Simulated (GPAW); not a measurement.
# TaF3 (Pm-3m) in GPAW: notebook

One crystal, TaF3, is run at these levels: PBEsol; tasks: single point.

Everything below comes from runs of GPAW 26.7.0. Logs are shortened: lines on timing, memory, paths and dates and some standing lists are left out, and cuts for length are marked. The log counts tension as positive stress, the text compression.

**1. The structure**

Symmetry: Pm-3m, No. 221, cubic system. The conventional cell has a = 3.901 Å, b = 3.901 Å, c = 3.901 Å, α = 90.00°, β = 90.00°, γ = 90.00°. Ta (site symmetry m-3m) has 6 F at 1.95 Å as nearest neighbours. F (site symmetry 4/mmm) is surrounded by 2 Ta at 1.95 Å.

**2. Single point, PBEsol, 13.68 Å³/atom**

run.py reads:

```python
from ase import Atoms
from ase.dft.bandgap import bandgap
from ase.io import write
from ase.units import GPa
from gpaw import GPAW, PW, setup_paths

setup_paths.insert(0, '.')

atoms = Atoms(['Ta', 'F', 'F', 'F'],
              cell=[[3.745152, 0.0, 0.0],
                    [0.0, 3.745152, 0.0],
                    [0.0, 0.0, 3.9012]],
              scaled_positions=[[0.0, 0.0, 0.0],
                                [0.0, 0.0, 0.5],
                                [0.0, 0.5, 0.0],
                                [0.5, 0.0, 0.0]],
              pbc=True)

calc = GPAW(mode=PW(800),
            xc='PBEsol',
            kpts={'size': (7, 7, 7), 'gamma': True},
            occupations={'name': 'fermi-dirac', 'width': 0.05},
            nbands=31,
            convergence={'density': 1e-05, 'energy': 1e-05},
            maxiter=150,
            txt='gpaw.txt')
atoms.calc = calc
energy = atoms.get_potential_energy()
forces = atoms.get_forces()
stress = atoms.get_stress()
calc.write('gs.gpw')
write('result.traj', atoms)
print(f'Energy: {energy:.6f} eV')
print('Forces (eV/A):')
print(forces.round(4))
print('Stress (GPa):', (stress / GPa).round(3))
print('Fermi level:', round(calc.get_fermi_level(), 4), 'eV')
print(f'Gap: {bandgap(calc)[0]:.4f} eV, direct: {bandgap(calc, direct=True)[0]:.4f} eV')
```

Potentials or basis: PAW data sets generated in the run's folder for this functional, pw.

Started as:

```sh
$ gpaw-setup -f PBEsol F Ta
$ OMP_NUM_THREADS=1 python run.py
```

gpaw.txt:

```text
__  _  _
 | _ |_)|_||  |
 |__||  | ||/\| - 26.7.0

Input parameters:
  mode=PW(ecut=800.0),
  convergence={'density': 1e-05, 'energy': 1e-05},
  kpts=MonkhorstPack(size=(7, 7, 7), gamma=True),
  maxiter=150,
  nbands=31,
  occupations=Occupations(name='fermi-dirac', width=0.05),
  xc=XC(name='PBEsol')

Diagonalizing LCAO Hamiltonian
Converting LCAO to pw mode
   .--------.
  /|        |
 * |        |
 | |        |
 | |        |
 F .--------.
 |F        /
 Ta--F----*

Atoms  # Å, Bohr magnetons
|   | symbol |        x |        y |        z |    initial magnetic moments |
|---|--------|----------|----------|----------|-----------------------------|
| 0 |     Ta | 0.000000 | 0.000000 | 0.000000 | ( 0.0000,  0.0000,  0.0000) |
| 1 |      F | 0.000000 | 0.000000 | 1.950600 | ( 0.0000,  0.0000,  0.0000) |
| 2 |      F | 0.000000 | 1.872576 | 0.000000 | ( 0.0000,  0.0000,  0.0000) |
| 3 |      F | 1.872576 | 0.000000 | 0.000000 | ( 0.0000,  0.0000,  0.0000) |

Unit cell  # Å
| periodic |        x |        y |        z |  lengths |    angles |
|----------|----------|----------|----------|----------|-----------|
|      yes | 3.745152 | 0.000000 | 0.000000 | 3.745152 | 90.000000 |
|      yes | 0.000000 | 3.745152 | 0.000000 | 3.745152 | 90.000000 |
|      yes | 0.000000 | 0.000000 | 3.901200 | 3.901200 | 90.000000 |

Number of symmetries: 16
Symmetry operations  # r_c * U_cc + t_c -> r_c
|    | kind |            matrix            |
|----|------|------------------------------|
|  0 |  E   |  1, 0, 0,  0, 1, 0,  0, 0, 1 |
|  1 |  σ   |  1, 0, 0,  0, 1, 0,  0, 0,-1 |
|  2 |  σ   |  1, 0, 0,  0,-1, 0,  0, 0, 1 |
|  3 |  C2  |  1, 0, 0,  0,-1, 0,  0, 0,-1 |
|  4 |  σ   |  0, 1, 0,  1, 0, 0,  0, 0, 1 |
|  5 |  C2  |  0, 1, 0,  1, 0, 0,  0, 0,-1 |
|  6 |  C4  |  0, 1, 0, -1, 0, 0,  0, 0, 1 |
|  7 |  S4  |  0, 1, 0, -1, 0, 0,  0, 0,-1 |
|  8 |  C4  |  0,-1, 0,  1, 0, 0,  0, 0, 1 |
|  9 |  S4  |  0,-1, 0,  1, 0, 0,  0, 0,-1 |
| 10 |  σ   |  0,-1, 0, -1, 0, 0,  0, 0, 1 |
| 11 |  C2  |  0,-1, 0, -1, 0, 0,  0, 0,-1 |
| 12 |  σ   | -1, 0, 0,  0, 1, 0,  0, 0, 1 |
| 13 |  C2  | -1, 0, 0,  0, 1, 0,  0, 0,-1 |
| 14 |  C2  | -1, 0, 0,  0,-1, 0,  0, 0, 1 |
| 15 |  i   | -1, 0, 0,  0,-1, 0,  0, 0,-1 |

BZ-sampling:
  Number of BZ points: 343
  Number of IBZ points: 40

  Monkhorst-Pack size: [7, 7, 7]
  Monkhorst-Pack shift: [0, 0, 0]

K-points  # in reciprocal-cell coordinates
|     |                                coordinates |     weight |
|-----|--------------------------------------------|------------|
|   0 | (  0.00000000,   0.00000000,   0.00000000) | 0.00291545 |
|   1 | (  0.00000000,   0.00000000,   0.14285714) | 0.00583090 |
|   2 | (  0.00000000,   0.00000000,   0.28571429) | 0.00583090 |
|   3 | (  0.00000000,   0.00000000,   0.42857143) | 0.00583090 |
|   4 | (  0.14285714,   0.00000000,   0.00000000) | 0.01166181 |
|   5 | (  0.14285714,   0.00000000,   0.14285714) | 0.02332362 |
|   6 | (  0.14285714,   0.00000000,   0.28571429) | 0.02332362 |
|   7 | (  0.14285714,   0.00000000,   0.42857143) | 0.02332362 |
|   8 | (  0.14285714,   0.14285714,   0.00000000) | 0.01166181 |
|   9 | (  0.14285714,   0.14285714,   0.14285714) | 0.02332362 |
| ... |                                            |            |
|  39 | (  0.42857143,   0.42857143,   0.42857143) | 0.02332362 |

Plane wave coefficients: 2830
Cutoff: 800.0 eV

Spin-components: 1 (collinear spins)
Bands:           31
Projectors:      21
Spin-degeneracy: 2
Datatype:        complex128

Parallelization:
  kpt:    1
  domain: 1
  band:   1

Density:
  Valence electrons: 34.0
  Components: 1
  Grid points: [25 25 27]
  Charge: 0.0  # |e|

Potential:
  Grid points: [25 25 27]

species:
  Ta:
    name:    Tantalum
    Z:       73.0
    valence: 13
    core:    60
    charge:  0.0  # [|e|]
    compensation charges:
      type: gauss
      rc: 0.42  # [Å]
      lmax: 2
    cutoffs:
      filter: 2.36  # [Å]
      core: 3.45  # [Å]
    projectors
    | kind |    occ | energy [eV] | rcut [Å] |
    |------|--------|-------------|----------|
    |   5s |  2.000 |     -72.818 |    1.365 |
    |   6s |  2.000 |      -5.457 |    1.365 |
    |   5p |  6.000 |     -39.444 |    1.349 |
    |   6p |  0.000 |      -1.369 |    1.349 |
    |   5d |  3.000 |      -3.632 |    1.307 |
    |    d |        |      23.579 |    1.307 |

    Using partial waves for Ta as LCAO basis

  F:
    name:    Fluorine
    Z:       9.0
    valence: 7
    core:    2
    charge:  0.0  # [|e|]
    compensation charges:
      type: gauss
      rc: 0.20  # [Å]
      lmax: 2
    cutoffs:
      filter: 1.14  # [Å]
      core: 0.74  # [Å]
    projectors
    | kind |    occ | energy [eV] | rcut [Å] |
    |------|--------|-------------|----------|
    |   2s |  2.000 |     -29.719 |    0.635 |
    |   2p |  5.000 |     -11.050 |    0.635 |
    |    s |        |      -2.507 |    0.635 |
    |    p |        |      16.162 |    0.635 |
    |    d |        |       0.000 |    0.635 |

    Using partial waves for F as LCAO basis

Reference energy: -432164.179744  # eV

eigensolver:
  PPCG
  Converge bands: occupied
  niter=2

density mixing:
  MSR1-Mixer
  Pratt-step length: 0.05
  Maximum mixing coefficient: 0.75
  Old densities: 10
  SVD Regularization: 0.005
  Good broyden scale: 1.0
  Trust region scale: 1.0
  Backstep threshold: 4.0
  History deletion threshold: 6.0
  Fourier metric: weight=20.0, sigma=0.015

occupation numbers:
  Fermi-Dirac:
    width: 0.0500  # eV

poisson solver:
  ecut: 6400.0  # eV

xc functional:
  name: PBEsol with 2 nearest neighbor stencil

convergence criteria:
- Maximum integral of absolute [dens]ity change: 1e-05 electrons / valence electron
- Maximum [total energy] change in last 3 cyles: 1e-05 eV / valence electron
- Maximum integral of absolute [eigenst]ate change: 4e-08 eV^2 / valence electron
maximum number of iterations: 150

SCF iterations
|iter     | |      energy | eigst |  dens |
|---------|-|-------------|-------|-------|
|iter:   1| |  -25.543265 | +0.09 |       |
|iter:   2| |  -25.259419 | -2.08 | -1.15 |
|iter:   3| |  -24.397459 | -0.82 | -1.20 |
|iter:   4| |  -24.402263 | -3.26 | -1.79 |
|iter:   5| |  -24.404918 | -3.84 | -2.13 |
|iter:   6| |  -24.405379 | -4.86 | -2.66 |
|iter:   7| |  -24.405367 | -5.89 | -3.50 |
|iter:   8| |  -24.405383c| -6.60 | -3.80 |
|iter:   9| |  -24.405381c| -7.48c| -4.64 |
|iter:  10| |  -24.405380c| -8.06c| -5.21c|

Converged in 10 steps
Energy contributions relative to reference atoms: (reference = -432164.179744)

Energy contributions:
  Kinetic:          87.446162
  Coulomb:         -79.383457
  Zero:              0.022955
  External:          0.000000
  Xc:              -32.477986
  Entropy:          -0.026109
  Spinorbit:         0.000000
  ----------------------------
  Free energy:     -24.418435
  Extrapolated:    -24.405380

dipole moment: (-35.616618, -35.616618, -37.089888)  # |e|*Ang

Fermi level: 8.261
Eigenvalues  # (at kpt = [0.000, 0.000, 0.000])
| band index |      eig [eV] | occ [0-2] |
|------------|---------------|-----------|
|          0 |       -61.651 |     2.000 |
|        ... |               |           |
|         12 |        -1.506 |     2.000 |
|         13 |        -1.174 |     2.000 |
|         14 |        -1.045 |     2.000 |
|         15 |        -1.045 |     2.000 |
|         16 |         6.781 |     2.000 |
|         17 |         6.836 |     2.000 |
|         18 |         6.836 |     2.000 |
|         19 |         7.525 |     2.000 |
|         20 |        11.098 |     0.000 |
|         21 |        11.742 |     0.000 |
|         22 |        16.662 |     0.000 |
|         23 |        16.916 |     0.000 |
|         24 |        17.485 |     0.000 |
|         25 |        18.218 |     0.000 |
|         26 |        18.218 |     0.000 |
|         27 |        18.226 |     0.000 |
|        ... |               |           |
|         30 |        25.954 |     0.000 |

No gap
No difference between direct/indirect transitions

Forces  # eV/Ang
|        x |        y |       z |
|----------|----------|---------|
|  0.00000 |  0.00000 | 0.00000 |  # Ta   0
|  0.00000 |  0.00000 | 0.00000 |  # F    1
| -0.00000 |  0.00000 | 0.00000 |  # F    2
|  0.00000 | -0.00000 | 0.00000 |  # F    3

Stress tensor  # eV/Ang^3
|         x |         y |         z |
|-----------|-----------|-----------|
| -0.291229 |  0.000000 |  0.000000 |
|  0.000000 | -0.291229 |  0.000000 |
|  0.000000 |  0.000000 | -0.151600 |

# Writing to gs.gpw (mode='')
```

stdout:

```text
Energy: -24.405380 eV
Forces (eV/A):
[[ 0.  0.  0.]
 [ 0.  0.  0.]
 [-0.  0.  0.]
 [ 0. -0.  0.]]
Stress (GPa): [-46.66  -46.66  -24.289   0.      0.      0.   ]
Fermi level: 8.2607 eV
Gap: 0.0000 eV, direct: 0.0000 eV
```

Wall time 60 s (1 thread of Arm Neoverse V1, shared host); peak memory 0.23 GiB.

Results:

```
Free energy            : -24.4184 eV
Pressure               : 39.2 GPa
Band gap on the k mesh : none (metal or under the smearing width)
```

Caveat: the density grid can change from cell to cell, which puts small steps into energies and stress.

**3. Single point, PBEsol, 14.26 Å³/atom**

run.py: that of step 2 with these lines changed.

```diff
@@ -9,4 +9,4 @@
 atoms = Atoms(['Ta', 'F', 'F', 'F'],
-              cell=[[3.745152, 0.0, 0.0],
-                    [0.0, 3.745152, 0.0],
+              cell=[[3.823176, 0.0, 0.0],
+                    [0.0, 3.823176, 0.0],
                     [0.0, 0.0, 3.9012]],
```

Potentials or basis: PAW data sets generated in the run's folder for this functional, pw.

Started as:

```sh
$ gpaw-setup -f PBEsol F Ta
$ OMP_NUM_THREADS=1 python run.py
```

It took 69 s on 1 thread of Arm Neoverse V1, shared host; peak memory 0.23 GiB.

Results (log left out):

```
Free energy            : -25.0011 eV
Pressure               : 28.2 GPa
Band gap on the k mesh : none (metal or under the smearing width)
```

Caveat: the density grid can change from cell to cell, which puts small steps into energies and stress.
